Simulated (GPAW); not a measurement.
MnGe: single point with PBEsol

MnGe:

```xyz
8
Lattice="4.7250 0.0000 0.0000 0.0000 4.7250 0.0000 0.0000 0.0000 4.7250" Properties=species:S:1:pos:R:3 pbc="T T T"
Ge    0.7448    0.7448    0.7448
Ge    3.1073    1.6177    3.9802
Ge    3.9802    3.1073    1.6177
Ge    1.6177    3.9802    3.1073
Mn    4.0771    4.0771    4.0771
Mn    1.7146    3.0104    0.6479
Mn    0.6479    1.7146    3.0104
Mn    3.0104    0.6479    1.7146
```

The cell is a database's computed one.

```json
{
 "Program": "GPAW 26.7.0",
 "Task": "single point",
 "Functional": "PBEsol",
 "Potentials or basis": "PAW data sets generated in the run's folder for this functional",
 "Cutoff": "600 eV",
 "Basis": "pw",
 "k mesh": "6 × 6 × 6",
 "Occupations": "fermi-dirac, width 0.05 eV",
 "Spin": "collinear spin, ferromagnetic start",
 "Starting moments": "[0.0, 0.0, 0.0, 0.0, 4.0, 4.0, 4.0, 4.0] μB"
}
```

- Pressure: -3.7 GPa
- Largest force: 0.069 eV/Å
- Band gap on the k mesh: none (metal or under the smearing width)
- Net moment: 7.60 μB per cell
- Site moments: Ge -0.07; Mn +1.99 μB

Forces in eV/Å, atoms in the order of the input:
```
Ge  -0.040 -0.040 -0.040
Ge  -0.040  0.040  0.040
Ge   0.040 -0.040  0.040
Ge   0.040  0.040 -0.040
Mn   0.029  0.029  0.029
Mn   0.028 -0.029 -0.029
Mn  -0.029  0.028 -0.029
Mn  -0.029 -0.029  0.028
```

Levels at points of the mesh, in eV from the Fermi level:
Spin up:
```csv
k point,band 40,band 41,band 42,band 43,band 44,band 45
"(0.00, 0.00, 0.00)",-0.73,-0.02,-0.02,-0.02,1.88,1.88
"(0.50, 0.00, 0.00)",-0.54,-0.37,-0.37,1.10,1.10,1.21
"(0.50, 0.50, 0.00)",-0.93,0.13,0.13,0.47,0.47,1.67
"(0.50, 0.50, 0.50)",-1.04,-0.10,-0.10,-0.10,-0.10,4.21
```
Spin down:
```tsv
k point	band 30	band 31	band 32	band 33	band 34	band 35	band 36	band 37	band 38	band 39
(0.00, 0.00, 0.00)	-1.27	-1.27	-1.27	-0.92	-0.92	-0.92	1.06	1.06	1.06	1.30
(0.50, 0.00, 0.00)	-1.32	-1.20	-1.20	-0.71	-0.71	0.16	0.16	1.00	1.00	1.27
(0.50, 0.50, 0.00)	-1.25	-0.43	-0.43	-0.14	-0.14	0.17	0.17	0.27	0.27	0.99
(0.50, 0.50, 0.50)	-1.35	-1.35	-1.35	0.53	0.53	0.53	0.53	0.77	0.77	0.77
```

Run time: 5.5 min on 1 thread of AMD EPYC 9R45 96-Core Processor (Zen 5), on a shared host, peak memory 0.53 GiB.
